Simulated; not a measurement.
**InAg: energy from the work of forces and stress**

```xyz
2
Lattice="3.4648 0.0000 0.0000 0.0000 3.4648 0.0000 0.0000 0.0000 3.4648" Properties=species:S:1:pos:R:3 pbc="T T T"
In    1.7324    1.7324    1.7324
Ag    0.0000    0.0000    0.0000
```

These are results of DFT PBE, scalar-relativistic, plane waves, PAW, not measurements.

Cutoff 420 eV; k points 12×12×12 on the computed 2-atom cell (Γ-centred); Gaussian smearing, width 0.10 eV; no spin polarisation.

At the start the stress (GPa, compression positive, xx yy zz yz xz xy) is 2.49 2.49 2.49 0.00 0.00 0.00 and all forces are under 0.005 eV/Å. Each variant moves atoms by u and then strains the cell by ε, so an atom ends at (r + u)(1 + ε); shears are tensor components, each standing twice in ε. The starting volume is 41.59 Å³.

Variant 1: strain (xx yy zz yz xz xy, %) -1.54 -1.54 -1.54 6.00 -6.00 6.00. There the stress is 11.83 11.83 11.83 -7.01 7.01 -7.01 GPa.

Variant 2: strain (xx yy zz yz xz xy, %) -3.02 -3.02 -3.02 0.00 0.00 0.00. There the stress is 10.40 10.40 10.40 0.00 0.00 0.00 GPa.

Variant 3: strain (xx yy zz yz xz xy, %) -1.03 -1.03 -1.03 -2.00 2.00 -2.00. There the stress is 4.97 4.97 4.97 0.06 -0.06 0.06 GPa.

Variant 4: strain (xx yy zz yz xz xy, %) 2.32 2.32 2.32 0.00 0.00 0.00. There the stress is -1.39 -1.39 -1.39 0.00 0.00 0.00 GPa.

Question: Estimate each change of free energy from forces and stresses by the trapezoid rule along the path (r + tu)(1 + tε), t from 0 to 1, and compare with the computed change.

Answer: The derivative of the energy along the path is −F·u(1 + tε) for the atoms and −V σ(1 + tε)⁻¹ : ε for the cell, with F, σ and V taken at t (σ positive in compression; 1 eV/Å³ = 160.2 GPa). Averaging t = 0 and t = 1 gives, in meV per atom:
```tsv
variant	work on atoms	work on cell	sum	computed
1	0.0	230.2	230.2	137.6
2	0.0	72.2	72.2	69.5
3	0.0	16.0	16.0	15.3
4	0.0	-4.7	-4.7	-3.7
```

The rule is exact for a quadratic energy surface and overshoots a term ct³ by c/2, so the difference between the last two columns measures the net anharmonic part along the path (terms of opposite sign can cancel, and the finite basis adds a little): 4 to 67 % here. The largest difference belongs to a path far outside the harmonic range.

Run times: 5 timed runs behind this (PBE single point; inputs of 2 atoms) took 3.4 to 9.4 s of wall time each (median 4.9 s), on one thread (processor not recorded). The program was a development build.
